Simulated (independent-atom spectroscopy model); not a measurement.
# Hg₂MoO₄: calculated X-ray and electron spectroscopy data

Density 8.082 g/cm³ (from a DFT-relaxed cell); formula mass 561 g/mol; mass fractions Hg 71.5 %, Mo 17.1 %, O 11.4 %.

**Photoelectron survey.** Simulated survey. Each area is atoms × Dirac-Hartree-Slater cross section × dipole angular factor (unpolarised light) × TPP-2M mean free path, with flat transmission and tabulated elemental binding energies, so there are no chemical shifts. The TPP-2M gap parameter is set to 0, which shortens the paths if the solid is an insulator. At this photon energy non-dipole terms are ignored and TPP-2M is extrapolated. Listed are full shells bound by more than 14 eV, with kinetic energy above 150 eV and area above 1 % of the strongest (a doublet is listed only if both partners pass the cuts on binding and kinetic energy, and then whole if its stronger partner passes 1 %); Auger lines and the 2s levels of N, O and F are left out, and shallow levels are bands in real solids.

Conditions: photon energy 2984.3 eV, 90° between source and analyser.

Peaks as binding energy (eV) (assignment, relative intensity): 35.5 (Mo 4p3/2, 1.7), 37.6 (Mo 4p1/2, 0.88), 63.2 (Mo 4s, 1.2), 64.5 (Hg 5p3/2, 6.6), 83.1 (Hg 5p1/2, 3.2), 99.9 (Hg 4f7/2, 16.7), 104.0 (Hg 4f5/2, 13.4), 127.0 (Hg 5s, 3.0), 227.9 (Mo 3d5/2, 4.4), 231.1 (Mo 3d3/2, 3.1), 358.8 (Hg 4d5/2, 46.2), 378.2 (Hg 4d3/2, 33.1), 394.0 (Mo 3p3/2, 10.6), 411.6 (Mo 3p1/2, 5.6), 506.3 (Mo 3s, 5.8), 532.0 (O 1s, 13.6), 576.6 (Hg 4p3/2, 31.3), 680.2 (Hg 4p1/2, 13.7), 802.2 (Hg 4s, 10.9), 2295.0 (Hg 3d5/2, 100.0), 2385.0 (Hg 3d3/2, 62.5), 2520.0 (Mo 2p3/2, 23.1), 2625.0 (Mo 2p1/2, 10.3).

**X-ray optical constants.** With n = 1 − δ + iβ, δ and β are computed by summing Henke factors over the formula unit; they are rough near edges. The attenuation length counts photoabsorption alone, and no critical angle is given where β exceeds 0.3 δ.

| hν (eV) | δ | β | attenuation length (μm) | critical angle (°) |
| --- | --- | --- | --- | --- |
| 68.4 | 8.913e-02 | 7.343e-02 | 0.0196 | – |
| 139 | 2.308e-02 | 6.156e-03 | 0.115 | 12.3 |
| 1253.6 | 6.750e-04 | 2.054e-04 | 0.383 | – |
| 1486.7 | 4.825e-04 | 1.199e-04 | 0.553 | 1.78 |
| 2984.3 | 1.295e-04 | 5.273e-05 | 0.627 | – |
| 3180 | 1.189e-04 | 4.250e-05 | 0.730 | – |
| 4400 | 6.898e-05 | 1.507e-05 | 1.49 | 0.673 |
| 6403.8 | 3.320e-05 | 3.990e-06 | 3.86 | 0.467 |
| 17479.3 | 4.459e-06 | 3.781e-07 | 14.9 | 0.171 |

The total electron density is 2.03 per Å³.

**Electron-excited X-ray lines.** Calculated thin-foil intensities (RBEB ionisation, xraylib yields and rates) for an ideal detector. Only a fixed set of main lines is modelled (Kα, Kβ; from Sc Lℓ, Lη, Lα, Lβ1-4,6,15, Lγ1-3; from Gd Mα and Mβ, which are rough), and Siegbahn partners within 80 eV are merged at their weighted mean. Lines under 0.5 % are left out.

Conditions: 200 keV beam, spectrum up to 40 keV.

Peaks as energy (keV) (assignment, relative intensity): 0.525 (O Kα1,2, 65.0), 2.016 (Mo Lℓ, 1.3), 2.195 (Hg Mα1,2, 100.0), 2.281 (Hg Mβ, 53.3), 2.293 (Mo Lα1,2, 34.5), 2.395 (Mo Lβ1, 12.4), 2.467 (Mo Lβ3,4, 2.8), 2.518 (Mo Lβ2,15, 1.2), 8.722 (Hg Lℓ, 3.3), 9.899 (Hg Lα2, 6.6), 9.989 (Hg Lα1, 57.9), 10.647 (Hg Lη, 0.62), 11.481 (Hg Lβ6, 0.81), 11.561 (Hg Lβ4, 2.9), 11.824 (Hg Lβ1, 22.7), 11.923 (Hg Lβ2,15, 12.1), 11.992 (Hg Lβ3, 3.3), 13.830 (Hg Lγ1, 4.5), 14.158 (Hg Lγ2, 0.75), 14.262 (Hg Lγ3, 0.92), 17.374 (Mo Kα2, 5.2), 17.479 (Mo Kα1, 10.0), 19.601 (Mo Kβ1,3, 2.6).

**X-ray fluorescence.** Simulated primary fluorescence of a thick homogeneous sample (Sherman equation, xraylib cascade cross sections); no secondary enhancement or detector response. Only a fixed set of main lines is modelled (Kα, Kβ; from Sc Lℓ, Lη, Lα, Lβ1-4,6,15, Lγ1-3; from Gd Mα and Mβ, which are rough), and Siegbahn partners within 80 eV are merged at their weighted mean. Lines under 1 keV or 0.3 % are left out.

Conditions: 8.048 keV photons, incidence 45°, take-off 45° from the surface.

| energy (keV) | assignment | relative intensity | depth (μm) |
| --- | --- | --- | --- |
| 2.016 | Mo Lℓ | 0.95 | 0.70 |
| 2.120 | Mo Lη | 0.33 | 0.77 |
| 2.195 | Hg Mα1,2 | 100.0 | 0.82 |
| 2.281 | Hg Mβ | 63.4 | 0.89 |
| 2.293 | Mo Lα1,2 | 32.0 | 0.89 |
| 2.395 | Mo Lβ1 | 6.0 | 0.44 |
| 2.467 | Mo Lβ3,4 | 2.1 | 0.45 |
| 2.518 | Mo Lβ2,15 | 0.56 | 0.46 |
| 2.831 | Mo Lγ2,3 | 0.31 | 0.43 |

The depth is the 1/e sampling depth of each line in this geometry.
